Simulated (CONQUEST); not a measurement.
HgTe (Coloradoite):

```
Hg Te
1.0
     4.54599    0.00000    0.00000
     0.00000    4.54599    0.00000
     0.00000    0.00000    6.42900
Hg Te
2 2
Direct
  0.00000 0.00000 0.00000
  0.50000 0.50000 0.50000
  0.00000 0.50000 0.25000
  0.50000 0.00000 0.75000
```

| Quantity | Value |
| --- | --- |
| Program | CONQUEST 1.3 |
| Task | single point |
| Functional | PBE |
| Potentials or basis | PseudoDojo NC PBE, DZP, grid cutoff 120 Ha |
| k mesh | 6 × 6 × 4 |
| Occupations | fermi-dirac, width 0.05 eV |
| Spin | no spin polarisation |

On this cell: pressure 5.8 GPa; largest force zero by symmetry; band gap on the k mesh none (metal or under the smearing width).

The same run follows on a disturbed copy (atoms moved at random, drawn with an rms of 0.05 Å):

```
CELL_PARAMETERS angstrom
4.54599 0.00000 0.00000
0.00000 4.54599 0.00000
0.00000 0.00000 6.42900
ATOMIC_POSITIONS crystal
Hg 0.49584 0.49711 0.50026
Hg 0.99584 0.99711 0.00026
Te 0.49970 0.99823 0.75049
Te 0.99970 0.49823 0.25049
```

**Question.** What does the disturbed cell give?

**Answer.** The energy (extrapolated to zero smearing) moves by +0.4 meV/atom; pressure 5.8 GPa; largest force 0.100 eV/Å; band gap on the k mesh none (metal or under the smearing width).

Forces in eV/Å, atoms in the order of the input:
```
Hg   0.096  0.027  0.010
Hg   0.096  0.027  0.010
Te  -0.094 -0.030 -0.007
Te  -0.094 -0.030 -0.007
```

Caveats: the basis of atomic orbitals isn't converged, which shifts pressures, moduli and gaps; the box holds several primitive cells, so bands are folded and the points are those of the box's own zone (some runs).

Cost: of two timed runs behind this (PBE single point), the shorter needed 34 s of wall time and the longer 37 s, on one thread of Intel Xeon Platinum 8488C (Sapphire Rapids). Launch command: `Conquest`. The hosts were shared with other jobs, which can slow a run.
